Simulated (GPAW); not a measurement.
Runs of GPAW 26.7.0 on Co3W. It takes space group Pm-3m (No. 221, cubic). The conventional cell has a = 3.567 Å, b = 3.567 Å, c = 3.567 Å, α = 90.00°, β = 90.00°, γ = 90.00°. Around W (site symmetry m-3m) lie 12 Co at 2.52 Å. Co (site symmetry 4/mmm) is surrounded by 4 W at 2.52 Å and 8 Co at 2.52 Å. The cell comes from a database or a generator and needn't be the stable form of this composition.

| level | U | pressure (GPa) | moment (μB) |
| --- | --- | --- | --- |
| PBEsol+U | Co d U = 2 eV | -3.6 | 1.08 |
| PBEsol+U | Co d U = 1 eV | -3.9 | 0.91 |
| PBEsol+U | Co d U = 6 eV | 37.6 | 6.77 |
| PBEsol | - | (a) | (b) |
| PBEsol+U | Co d U = 4 eV | 28.2 | 6.10 |

Alike in all rows: task band structure; potentials or basis PAW data sets generated in the run's folder for this functional, pw; spin collinear, ferromagnetic start; cell as given; k mesh 8 × 8 × 8; cutoff (eV) 600; smearing fermi-dirac 0.05 eV.

Estimate the missing entries.

(a) -3.8; (b) 0.56.

Caveats: the U is typed as a test and isn't derived for this compound (some runs); the pressure on the cell as given is tens of GPa (some runs).

Wall times with 4 atoms in the input: PBEsol band structure, 5.5 min; PBEsol+U band structure (4 runs), 5.3 to 6.6 min each. They ran on one thread of Arm Neoverse V1. The times give a sense of scale, and aren't a controlled comparison. The hosts were shared with other jobs.
